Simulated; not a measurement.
Runs of the program on NbRu. The structure is tetragonal, space group P4/mmm (No. 123). The conventional cell has a = 3.000 Å, b = 3.000 Å, c = 3.380 Å, α = 90.00°, β = 90.00°, γ = 90.00°. Ru (site symmetry 4/mmm) has 8 Nb at 2.71 Å and 4 Ru at 3.00 Å as nearest neighbours. Nb (site symmetry 4/mmm) has 8 Ru at 2.71 Å and 4 Nb at 3.00 Å as nearest neighbours.

| task | level | potentials or basis | spin | U | cell | k mesh | cutoff (eV) | smearing | driver | md | temperature | timestep | steps | other keys | mesh quality | gap on the mesh (eV) | pressure (GPa) |
| --- | --- | --- | --- | --- | --- | --- | --- | --- | --- | --- | --- | --- | --- | --- | --- | --- | --- |
| single point | SVWN5 | PseudoDojo LDA | off | - | as given | 9 × 9 × 8 | 1197 | gaussian 0.1 eV | chain | - | - | - | - | - | not flagged | none | -0.3 |
| single point | PBEsol+U | JTH PAW | off | Nb d U = 7 eV, Ru d U = 3 eV | as given | 9 × 9 × 8 | 1800 | gaussian 0.05 eV | chain | - | - | - | - | - | not flagged | none | (a) |
| electron localisation function | r2SCAN+D3(BJ) | built-in PAW | SOC, no magnetisation | - | as given | 9 × 9 × 8 | 500 | cold 0.1 eV | chain | - | - | - | - | scf.algorithm = direct_min; scf.mixing.preconditioner = kerker | not flagged | none | 6.4 |
| single point | SVWN5 | PseudoDojo standard (LDA files) | off | - | as given | 9 × 9 × 8 | 1197 | gaussian 0.1 eV | - | - | - | - | - | - | not flagged | none | -0.3 |

Q: Estimate the missing entries.

A: (a) -4.1.

Caveats: U without spin polarisation on a metal has little footing (some runs); the U is typed as a test and isn't derived for this compound (some runs); the PAW data sets were made with another functional, which shifts forces and pressure a little (some runs); pairwise dispersion overbinds metals, which lowers pressure and volume (some runs); the dispersion damping was fitted for another functional or another form of the correction (some runs).

A k mesh can miss the band edges, and rows without SOC leave out spin-orbit coupling on Nb, Ru.

A gap of «none» marks a metal or a gap under the smearing width.

Runs at the PBE level aren't shown here.

Cost: 4 timed runs behind this (inputs of 2 atoms) took 5.7 s to 2 min of wall time each, on 2 threads of Arm Neoverse V1. Among them: SVWN5 single point (2 runs), 5.7 to 6.5 s each; PBEsol+U single point, 17 s. Each time covers all that its run computed. The hosts were shared with other jobs. The program was a development build.
